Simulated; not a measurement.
**Ti$_{3}$Hg, a database entry at a rescaled volume**

```
CELL_PARAMETERS angstrom
4.16069 0.00000 0.00000
0.00000 4.16069 0.00000
0.00000 0.00000 4.16069
ATOMIC_POSITIONS crystal
Ti 0.00000 0.50000 0.50000
Ti 0.50000 0.00000 0.50000
Ti 0.50000 0.50000 0.00000
Hg 0.00000 0.00000 0.00000
```

Single point with PBE, no spin polarisation. Cutoff 420 eV, PAW datasets, 8×8×8 Γ-centred k mesh, fermi-dirac filling (width 0.1 eV).

Question: Is it stable against the elements?

Answer: -0.05 eV an atom against the elements' usual phases (free molecules for gases, crystals otherwise, with no correction for O₂ or N₂), too near zero to call. Relaxing would lower it.

Question: Give the Bader charges.

Answer: Bader charges in e: Ti +0.64, Hg -1.92. In the mean Ti gives up most and Hg takes most.

Question: What happens at the Fermi level?

Answer: It is a metal, with about 5.7 states/eV a cell as the mean within 0.25 eV of the Fermi level, mostly Ti d (88 %).

Question: What do density and ELF say about some of the short contacts?

Answer: Ti–Ti at 2.94 Å: least valence density 0.18 e/Å³ and ELF 0.26 there. Ti–Hg at 2.94 Å: least valence density 0.21 e/Å³ and ELF 0.16 there. These are pseudo-fields; inside the PAW spheres they differ from the all-electron ones.

Origin: a database entry at a rescaled volume. Caveats: many states at the Fermi level without spin polarisation, so a magnetic state may lie lower.

The run behind this (4 atoms in its input) took 39 s on one thread (processor not recorded). The program was a development build.
